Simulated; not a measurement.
Runs of the program on BaO. Symmetry: Fm-3m, No. 225, cubic system. Conventional cell: a = 5.500 Å, b = 5.500 Å, c = 5.500 Å, α = 90.00°, β = 90.00°, γ = 90.00°. Ba (site symmetry m-3m) has 6 O at 2.75 Å as nearest neighbours. O (site symmetry m-3m) is surrounded by 6 Ba at 2.75 Å.

| potentials or basis | cutoff (eV) | basis error allowed | gap on the mesh (eV) | pressure (GPa) |
| --- | --- | --- | --- | --- |
| all-electron LAPW, non-relativistic | 197 | 0.001 eV/atom | (a) | 0.2 |
| all-electron PAW datasets made for the crystal | 320 | - | 1.86 | -0.4 |
| all-electron LAPW, scalar-relativistic | 198 | 0.001 eV/atom | 1.86 | -0.4 |
| all-electron LAPW, inner shells corrected to Dirac's equation | 198 | 0.001 eV/atom | 1.86 | -0.4 |

Alike in all rows: task band structure; level PBEsol; no spin polarisation; cell as given; k mesh 8 × 8 × 8; smearing fermi-dirac 0.05 eV.

Question: Estimate the missing entries.

Answer: (a) 1.56.

Caveats: spin-orbit coupling is left out, which moves the levels of the heavy elements; relativity is left out, which matters for the heavier elements (some runs).

A k mesh can miss the band edges, and the runs leave out spin-orbit coupling on Ba.

The runs don't all hold the same shells in valence.

Run times: 4 timed runs behind this (PBEsol band structure; inputs of 2 atoms) took 11 to 14 s of wall time each, on one thread of AMD EPYC 7R43 (Zen 3). Launch command: `dft run input.yaml --threads 1 --pin off --max-ram 3072MiB --backend cpu --events-out ev --progress --plain --runs-dir out`. The hosts were shared with other jobs. The program was a development build.
